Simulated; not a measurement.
Sn: the effect of target pressure

The system is Sn.

```
Sn
1.0
    -2.94014    2.94014    1.59930
     2.94014   -2.94014    1.59930
     2.94014    2.94014   -1.59930
Sn
2
Direct
  0.00000 0.00000 0.00000
  0.75000 0.25000 0.50000
```

Alike in all runs:

* Program: an electronic-structure code
* Task: relaxation of cell and atoms
* Functional: PBE
* Potentials or basis: built-in PAW
* Cutoff: 420 eV (not typed: the program's choice for these potentials)
* k mesh: 9 × 9 × 9
* Occupations: fermi-dirac, width 0.05 eV
* Spin: no spin polarisation

Each run relaxes the cell or the atoms first.

Question: One run gave: relaxed volume 28.43 Å³/atom. Which target pressure did it use?
A. 10 GPa
B. 30 GPa
C. 0 GPa
D. 2 GPa
E. 5 GPa

Answer: C.

```csv
target pressure,relaxed volume (Å³/atom)
0 GPa,28.43
2 GPa,27.34
5 GPa,26.07
10 GPa,24.50
20 GPa,22.40
30 GPa,20.98
```

Caveats: the plane-wave basis is chosen anew once the cell has moved, so the energies of steps on either side of that aren't comparable; the volume moved by over 15 % (some runs).

Cost: 6 timed runs behind this (PBE cell relaxation; inputs of 2 atoms) took 4.2 to 8.6 s of wall time each (median 6.1 s), on 2 threads of Intel Xeon 6975P-C (Granite Rapids). The hosts were shared with other jobs. The program was a development build.
